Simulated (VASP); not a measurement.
**A VASP 6.6.1 single-point calculation on H₄C**

INCAR

```
NELM = 70
ENCUT = 520
LWAVE = .FALSE.
ISMEAR = -1
LCHARG = .FALSE.
IBRION = -1
NBANDS = 4
NSW = 0
LASPH = .TRUE.
EDIFF = 1E-7
GGA = PE
ISIF = 2
PREC = Accurate
LREAL = .FALSE.
SIGMA = 0.02
```

KPOINTS

```
KPOINTS created by Atomic Simulation Environment
0
Gamma
8 8 8
0 0 0
```

POSCAR

```
H  C
 1.0000000000000000
    -2.2526877391000002    2.2526877391000002    2.3788382525000000
     2.2526877391000002   -2.2526877391000002    2.3788382525000000
     2.2526877391000002    2.2526877391000002   -2.3788382525000000
 H   C
   4   1
Cartesian
  1.6237460463661471  1.6237460463661471 -1.7503504994044221
 -1.6237460463661471  1.6237460463661471  1.7503504994044219
  1.6237460463661471 -1.6237460463661471  1.7503504994044221
  0.6289416927338536  0.6289416927338536  0.6284877530955778
  0.0000000000000000  0.0000000000000000 -0.0000000000000000
```

The recommended PBE PAW datasets give the neutral cell 8 valence electrons.

Command

```
mpirun -np 1 vasp_std
```

**Question.** Predict the outcome of this run.

**Answer.** It converged. Results: pressure 1.5 GPa; largest force 0.21 eV/Å.

OSZICAR

```
N       E                     dE             d eps       ncg     rms          rms(c)
DAV:   1     0.325263503821E+02    0.32526E+02   -0.32080E+03   472   0.161E+03
DAV:   2    -0.215691589265E+02   -0.54096E+02   -0.54096E+02   756   0.235E+02
DAV:   3    -0.269678343337E+02   -0.53987E+01   -0.53987E+01   508   0.863E+01
DAV:   4    -0.272357062559E+02   -0.26787E+00   -0.26787E+00   472   0.190E+01
DAV:   5    -0.272423814854E+02   -0.66752E-02   -0.66752E-02   472   0.325E+00    0.877E+00
DAV:   6    -0.244451392266E+02    0.27972E+01   -0.88844E+00   472   0.341E+01    0.428E+00
DAV:   7    -0.241037512567E+02    0.34139E+00   -0.76042E-01   472   0.987E+00    0.221E+00
DAV:   8    -0.240406231973E+02    0.63128E-01   -0.78783E-02   472   0.450E+00    0.188E-01
DAV:   9    -0.240419075538E+02   -0.12844E-02   -0.93695E-04   472   0.511E-01    0.158E-01
DAV:  10    -0.240438614331E+02   -0.19539E-02   -0.39061E-03   472   0.995E-01    0.733E-02
DAV:  11    -0.240436801867E+02    0.18125E-03   -0.73862E-04   472   0.315E-01    0.219E-02
DAV:  12    -0.240436778669E+02    0.23198E-05   -0.53673E-05   696   0.114E-01    0.398E-03
DAV:  13    -0.240436798057E+02   -0.19388E-05   -0.26872E-06   472   0.344E-02    0.136E-03
DAV:  14    -0.240436797136E+02    0.92130E-07   -0.38386E-08   236   0.487E-03
   1 F= -.24043680E+02 E0= -.24043680E+02  d E =-.432432E-10
```

One setting is odd (too few bands), but here it hardly changes the result.

On sound settings PBE gives a gap of 7.86 eV on its mesh and a pressure of 1.5 GPa for the intended cell. This run's energy (σ→0) differs from it by 0 meV an atom.

The VASP run behind this (5 atoms in its input) took 8.4 s of wall time on one MPI rank of Intel Xeon Platinum 8488C. The host was shared with other jobs, which can slow a run.
